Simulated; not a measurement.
A (110) slab of TiCo$_{3}$ (Pm-3m (No. 221)), 10 planes, outer planes TiCo (top) and Co (bottom), with 20 atoms (Ti5Co15) in a surface cell of A = 18.376 Å², as cut from the bulk:

```
CELL_PARAMETERS angstrom
3.60473 0.00000 0.00000
0.00000 5.09786 0.00000
0.00000 0.00000 26.47019
ATOMIC_POSITIONS crystal
Co 0.50000 0.25000 0.28334
Co 0.50000 0.75000 0.28334
Ti 0.00000 0.50000 0.33148
Co 0.00000 0.00000 0.33148
Co 0.50000 0.75000 0.37963
Co 0.50000 0.25000 0.37963
Ti 0.00000 0.00000 0.42778
Co 0.00000 0.50000 0.42778
Co 0.50000 0.25000 0.47593
Co 0.50000 0.75000 0.47593
Ti 0.00000 0.50000 0.52407
Co 0.00000 0.00000 0.52407
Co 0.50000 0.75000 0.57222
Co 0.50000 0.25000 0.57222
Ti 0.00000 0.00000 0.62037
Co 0.00000 0.50000 0.62037
Co 0.50000 0.25000 0.66852
Co 0.50000 0.75000 0.66852
Ti 0.00000 0.50000 0.71666
Co 0.00000 0.00000 0.71666
```

Method: DFT PBE, scalar-relativistic, plane waves, PAW. Settings: cutoff 420 eV, Γ-centred mesh 10×7×1 on the computed 20-atom cell, Gaussian smearing of 0.10 eV; collinear spin. The cell repeats along c with a dipole correction in the vacuum.

Against the same 20 atoms in the bulk, the slab as cut lies 6.153 eV higher and the relaxed slab 5.741 eV higher.

Question: Work out the surface energy before and after relaxation.

Answer: The slab has two faces, so γ = (E_slab − N·E_bulk)/(2A), the mean of both. As cut: 6.153/(2 × 18.376) = 0.1674 eV/Å², and 1 eV/Å² = 16.02 J/m², so γ = 2.68 J/m². Relaxed: 5.741/(2 × 18.376) = 0.1562 eV/Å² = 2.50 J/m². Relaxation recovers 7 % of the cost of cutting.

Question: What is the ideal work of this cut, per area?

Answer: Griffith's ideal work is 2γ: 5.36 J/m² if the new faces stay rigid, 5.00 J/m² if they relax. One thickness was run, 10 planes, so γ can still shift with it.

Wall time of the runs, where recorded: PBE single point (2 runs, 4 to 20 atoms), 14 s to 2.7 min each on 4 threads of AMD EPYC 9R45 (Zen 5); PBE cell relaxation (4 atoms), 2.1 min on one thread of AMD EPYC 7R43 (Zen 3); PBE relaxation (20 atoms), 11 min on 4 threads of AMD EPYC 9R45 (Zen 5). Launch command of the longest: `dft run input.yaml --threads 4 --pin off --max-ram 10240MiB --backend cpu --events-out ev --progress --plain --runs-dir out`. Each time covers all that its run computed. The hosts were shared, so the times are rough. The program was a development build.
